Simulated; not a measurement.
# MgTe: stress in a strained cell, part 2 of 2

Aim: deform MgTe (zz strain of +3 %) and compute stress, forces and field gradients with LAPW, PAW and all-electron datasets made for the crystal.

DFT PBEsol; a database cell (COD). «Crystal datasets» are all-electron PAW datasets made for this crystal. The steps go on from the part before.

## Step 5: All-electron PAW on datasets made for the crystal

input.yaml reads:

```yaml
crystal:
  lattice:
    - [4.5400020208, 0.0, 0.0]
    - [-2.2700010104, 3.9317570832, 0.0]
    - [0.0, 0.0, 7.61685]
  atoms:
    - { symbol: Mg, position: [0.3333333333, 0.6666666667, 0.0] }
    - { symbol: Mg, position: [0.6666666667, 0.3333333333, 0.5] }
    - { symbol: Te, position: [0.3333333333, 0.6666666667, 0.37] }
    - { symbol: Te, position: [0.6666666667, 0.3333333333, 0.87] }
kpoints:
  mp_grid: { grid: [9, 9, 5] }
scf:
  occupations: { method: fermi_dirac, width: 0.03 }
hamiltonian:
  xc: pbesol
  pseudopotentials: { kind: all_electron, datasets: crystal }
output:
  forces: true
  stress: true
  eigenvalues: true
  efg: { contact_densities: true }
```

Started as:

```
$ dft run input.yaml --threads 1 --pin off --max-ram 6144MiB --backend cpu --events-out ev --progress --plain --runs-dir out
```

Standard output:

```text
hamiltonian.pseudopotentials.datasets: crystal makes datasets for this crystal and solves the spheres of its atoms anew in each pass: cutoff 220.0 eV, the density's 880.0 eV; for an error of 0.50 meV an atom under PBE, 2.0 meV for the cell; an energy difference from a run of another recipe may be off by several times the error for the cell, under r2SCAN by more, where some 0.1 meV an atom stays at smaller errors; Mg in spheres of 1.376 Å, 10 of its electrons in bands; Te in spheres of 1.376 Å, 16 of its electrons in bands
Te: output.efg is read without spin–orbit coupling, which moves field gradients at and beside such atoms by some per cent and up to a factor of two; PAW files take it under magnetization.noncollinear and magnetization.spin_orbit
Engine: dft
Pseudopotentials: kind: all_electron
Pseudopotential: Mg, paw, valence charge 10, recommended cutoff 220 eV (normal), Koelling and Harmon's equation, gaussian nucleus
Pseudopotential: Te, paw, valence charge 16, recommended cutoff 220 eV (normal), Koelling and Harmon's equation, gaussian nucleus
Functional definition: PBEsol
  exchange = pbesol_x
  correlation = pbesol_c
Crystal: 4 atoms, lattice volume = 135.962 Å³
Basis set: ecut = 220 eV, 1039 PW (Γ), exchange–correlation on 48×48×80 points (8 copies of the dense FFT grid, shifted against one another)
Bands: 32, of which v1, the nominal top of the filled ones, is band 26 counted from 1 (25 counted from 0)
Symmetry: 12 space group operations
Space group: P63mc (ITA 186), of the structure as read, at distance tolerance 5.1e-5 Å
k-points: 36 of 405 (time reversal used)
Non-local potential: Mg, projectors of the file, l = 0: 3, l = 1: 3
Non-local potential: Te, projectors of the file, l = 0: 1, l = 1: 1, l = 2: 2
PAW form: soft (Blöchl's): semilocal exchange-correlation on the pseudo side does not see the compensation charge
PAW one-centre angular grid: Mg, 110 points (default); XC on its mesh's 2015 points in the sphere
PAW one-centre angular grid: Te, 590 points (default); XC on its mesh's 1857 points in the sphere
Initial density: superposition of atomic densities (neutral atoms: chi_scale 0, normalization atom)
Initial wavefunctions: pseudopotential atomic-orbital guess
Functional: x = pbesol(κ = 0.804, μ = 0.12345679012345678), c = pbesol(β = 0.046)
iter 1 solved again at ethr=2.98e-3 eV; its pass at ethr=1.00e-1 eV (dr2=1.55e0 eV) is discarded
SCF iter   1: F=—  HF=-380494.854430 eV  |F-HF|=—  |Δ(HF+E_count)|=         —  Δρ=2.43e-2  dr2=1.51e0  ethr=2.98e-3  ⟨swp⟩=4.2  Hψ=6282  notcnv=0
preconditioner: auto → Resta (q_TF=auto, 2.324 Å⁻¹)  ε∞=3.1  [insulator: Δε(μ)=2.579 eV  Ē_g=8.824 eV  σ=0.030 eV  W_gap=1.00  n_scr=34 (ndim 8)  ℏωp=12.7 eV  f_vac=0.046  D(μ)=0.00/eV (n_scr^D=0)  ε∞_Penn≈3.1]
SCF iter   2: F=—  HF=-380494.521406 eV  |F-HF|=—  |Δ(HF+E_count)|=   3.33e-1  Δρ=1.29e-2  dr2=3.64e-1  ethr=2.91e-3  ⟨swp⟩=3.1  Hψ=2634  notcnv=0  defer=1
iter 3 solved again at ethr=3.75e-5 eV; its pass at ethr=7.00e-4 eV (dr2=1.95e-2 eV) is discarded
SCF iter   3: F=—  HF=-380494.473065 eV  |F-HF|=—  |Δ(HF+E_count)|=   4.83e-2  Δρ=3.56e-3  dr2=1.85e-2  ethr=3.75e-5  ⟨swp⟩=3.8  Hψ=5876  notcnv=0  defer=5
SCF iter   4: F=—  HF=-380494.475815 eV  |F-HF|=—  |Δ(HF+E_count)|=   2.75e-3  Δρ=1.61e-3  dr2=3.73e-3  ethr=3.56e-5  ⟨swp⟩=2.7  Hψ=2334  notcnv=0  defer=7
SCF iter   5: F=—  HF=-380494.477708 eV  |F-HF|=—  |Δ(HF+E_count)|=   1.89e-3  Δρ=2.15e-4  dr2=9.46e-5  ethr=7.18e-6  ⟨swp⟩=3.5  Hψ=2528  notcnv=0  defer=2
SCF iter   6: F=—  HF=-380494.477864 eV  |F-HF|=—  |Δ(HF+E_count)|=   1.56e-4  Δρ=8.47e-5  dr2=1.88e-5  ethr=1.82e-7  ⟨swp⟩=3.1  Hψ=2771  notcnv=0  defer=2
SCF iter   7: F=—  HF=-380494.477895 eV  |F-HF|=—  |Δ(HF+E_count)|=   3.07e-5  Δρ=2.74e-5  dr2=1.73e-6  ethr=3.61e-8  ⟨swp⟩=3.2  Hψ=2473  notcnv=0  defer=2
SCF iter   8: F=—  HF=-380494.477897 eV  |F-HF|=—  |Δ(HF+E_count)|=   2.06e-6  Δρ=8.89e-6  dr2=1.34e-7  ethr=3.32e-9  ⟨swp⟩=3.2  Hψ=2726  notcnv=0  defer=2
SCF iter   9: F=—  HF=-380494.477897 eV  |F-HF|=—  |Δ(HF+E_count)|=   1.52e-7  Δρ=2.70e-6  dr2=2.42e-8  ethr=2.57e-10  ⟨swp⟩=3.1  Hψ=2566  notcnv=0  defer=2
SCF iter  10: F=—  HF=-380494.477906 eV  |F-HF|=—  |Δ(HF+E_count)|=   9.11e-6  Δρ=4.61e-6  dr2=5.89e-9  ethr=4.66e-11  ⟨swp⟩=4.1  Hψ=3460  notcnv=0
SCF iter  11: F=—  HF=-380494.477906 eV  |F-HF|=—  |Δ(HF+E_count)|=   1.81e-7  Δρ=1.69e-5  dr2=5.48e-7  ethr=1.13e-11  ⟨swp⟩=4.7  Hψ=3375  notcnv=0
SCF iter  12: F=—  HF=-380494.477906 eV  |F-HF|=—  |Δ(HF+E_count)|=   2.28e-7  Δρ=6.49e-6  dr2=8.98e-8  ethr=1.13e-11  ⟨swp⟩=4.6  Hψ=3573  notcnv=0
SCF iter  13: F=-380494.477906 eV  HF=-380494.477906 eV  |F-HF|=5.88e-9  |Δ(HF+E_count)|=   2.99e-8  Δρ=1.96e-6  dr2=7.27e-9  ethr=1.13e-11  ⟨swp⟩=4.1  Hψ=3234  notcnv=0
SCF 1 converged in 13 iterations: F = -380494.477903 eV  dr2 = 7.27e-9
  Residual-converged pass: ⟨swp⟩=3.2  Hψ=1757  notcnv=0  max |occ|·‖R‖ = 6.6e-6 eV (tolerance 6.7e-6 eV)  dr2=7.22e-9  dr2_onsite=6.77e-9  max |Δocc| = 3.6e-21
SCF converged after 13 iterations
Free energy (F): -380494.477903 eV
Harris-Foulkes:  -380494.477903 eV  (|F-HF|=5.88e-9)
Internal energy: -380494.477903 eV  (E = F + TS)
E sigma→0 (E₀):  -380494.477903 eV
Past the cutoff: the bands carry plane waves up to 1.75 times it, of which those up to 1.5 times it add -0.000316 eV an atom, each by itself; the spheres take 0.000752 eV an atom off the energy for waves past 1.75 times it
By the cutoff:   a pressure is off by up to 0.008 GPa (1.2 times the spheres' own share and the shells' term, over an atom's volume, and 0.004 GPa: a bound that held against runs at twice the plane waves)
Past the cutoffs: a stress includes 0.0030 GPa for waves and charges beyond them, in addition to the slope of what the spheres take
In the spheres:  the bands' charges fall short by 1.5e-6 e at most (sound up to 1e-3)
Fermi energy:    6.272746 eV
--- Per-component energies (eV) ---
  The terms above E_closure are by the made datasets' own strengths, without shells solved beside the bands.
--- Forces (eV/Å), atoms counted from 1 ---
  atom   1  Mg     0.00000000    -0.00000000    -0.02323011
  atom   2  Mg     0.00000000     0.00000000    -0.02323011
  atom   3  Te    -0.00000000    -0.00000000     0.02322762
  atom   4  Te     0.00000000     0.00000000     0.02322762
  max |Σ_I F_I| component: 4.98e-6 eV/Å
--- Stress (GPa, compression-positive) ---
       -0.353009      -0.000000      -0.000000
       -0.000000      -0.353009      -0.000000
        0.000000       0.000000      -1.266846
  P = ⅓ Tr σ = -0.6576 GPa (-6.576 kbar)
--- PAW observables at the nuclei: V_zz in 10²¹ V/m², potentials from the cell's mean, atoms counted from 1 ---
  atom   1  Mg V_zz =    +0.010265   η = 0.0000   by run symmetry: allowed
            electrostatic potential = -1097.820079 V   contact ρ = 7768.445899 e/Å³
  atom   2  Mg V_zz =    +0.010265   η = 0.0000   by run symmetry: allowed
            electrostatic potential = -1097.820079 V   contact ρ = 7768.445899 e/Å³
  atom   3  Te V_zz =    +2.654632   η = 0.0000   by run symmetry: allowed
            electrostatic potential = -8641.594624 V   contact ρ = 1466448.181393 e/Å³
  atom   4  Te V_zz =    +2.654632   η = 0.0000   by run symmetry: allowed
            electrostatic potential = -8641.594624 V   contact ρ = 1466448.181393 e/Å³
--- Band table (eV; the first three rows and the last of 36) ---
  k-point 0: bands = ["-69.7087", "-69.7087", "-36.6561", "-36.6561", "-36.6561", "-36.6561", "-36.6547", "-36.6545", "-29.9698", "-29.9696", "-29.9656", "-29.9656", "-29.9655", "-29.9655", "-29.9569", "-29.9569", "-29.9567", "-29.9567", "-5.1445", "-4.5976", "1.7966", "4.7064", "4.7064", "4.9496", "5.1360", "5.1360", "7.3650", "8.1640", "10.4377"]
  k-point 1: bands = ["-69.7087", "-69.7087", "-36.6561", "-36.6561", "-36.6561", "-36.6561", "-36.6546", "-36.6546", "-29.9698", "-29.9696", "-29.9656", "-29.9656", "-29.9655", "-29.9655", "-29.9569", "-29.9569", "-29.9568", "-29.9568", "-5.0992", "-4.6583", "2.0056", "4.3991", "4.7438", "4.7438", "5.0909", "5.0909", "7.8995", "8.2494", "10.3427"]
  k-point 2: bands = ["-69.7087", "-69.7087", "-36.6561", "-36.6561", "-36.6561", "-36.6561", "-36.6546", "-36.6546", "-29.9697", "-29.9696", "-29.9656", "-29.9656", "-29.9655", "-29.9655", "-29.9569", "-29.9569", "-29.9568", "-29.9568", "-4.9747", "-4.8073", "2.5903", "3.4456", "4.8451", "4.8451", "4.9774", "4.9774", "8.4586", "8.5158", "10.4417"]
  k-point 35: bands = ["-69.7087", "-69.7087", "-36.6562", "-36.6562", "-36.6561", "-36.6561", "-36.6546", "-36.6546", "-29.9693", "-29.9693", "-29.9658", "-29.9658", "-29.9656", "-29.9655", "-29.9566", "-29.9566", "-29.9566", "-29.9566", "-4.4038", "-4.4038", "2.2128", "2.2128", "3.0282", "3.3022", "4.3130", "4.3130", "8.9212", "8.9212", "9.5048"]
```

Run time: 36 s. Hardware: 1 thread of Arm Neoverse V2, shared host; peak memory 0.73 GiB.


## Step 6: Stress and forces compared

Stress (GPa, compression positive):

```csv
method,xx,yy,zz,yz,xz,xy
LAPW,-0.35,-0.35,-1.27,0.00,0.00,0.00
PAW,-0.34,-0.34,-1.26,0.00,0.00,0.00
crystal datasets,-0.35,-0.35,-1.27,0.00,0.00,0.00
```

Forces (eV/Å):

```csv
atom,LAPW x,LAPW y,LAPW z,PAW x,PAW y,PAW z,crystal datasets x,crystal datasets y,crystal datasets z
Mg1,0.000,0.000,-0.023,0.000,0.000,-0.023,0.000,0.000,-0.023
Mg2,0.000,0.000,-0.023,0.000,0.000,-0.023,0.000,0.000,-0.023
Te3,0.000,0.000,0.023,0.000,0.000,0.023,0.000,0.000,0.023
Te4,0.000,0.000,0.023,0.000,0.000,0.023,0.000,0.000,0.023
```

| method | pressure (GPa) | gap on the k mesh (eV) | largest force (eV/Å) | Vzz Mg1 (10²¹ V/m²) | Vzz Te3 (10²¹ V/m²) | SCF cycles, all passes |
| --- | --- | --- | --- | --- | --- | --- |
| LAPW | -0.66 | 2.23 | 0.023 | – | – | 8 |
| PAW | -0.65 | 2.23 | 0.023 | 0.01 | 2.68 | 7 |
| crystal datasets | -0.66 | 2.23 | 0.023 | 0.01 | 2.65 | 13 |

## Step 7: Outcome

The summary covers parts 1 to 2.

```
                                 quantity                                              value
                                 pressure  LAPW -0.66, PAW -0.65, crystal datasets -0.66 GPa
largest shear or deviatoric stress (LAPW)                                           0.61 GPa
```

In words: The largest part of the stress beyond the pressure is 0.61 GPa in size, in the zz component; the atoms are carried along and not relaxed. No run of the undeformed cell stands beside it, so the pressure holds what the given cell had before the change. PAW: stress within 0.01 GPa of LAPW, forces within 1 meV/Å. Crystal datasets: stress within 0.01 GPa of LAPW, forces within 1 meV/Å. Spin-orbit coupling is left out, though the cell holds Te; in elements this heavy it can shift bands and gaps by tenths of an eV.

These are semilocal Kohn-Sham gaps, which aren't the measured quantity. Such gaps usually fall short of the measured ones; spin-orbit coupling, left out here, narrows gaps with Te, so the two errors partly cancel.
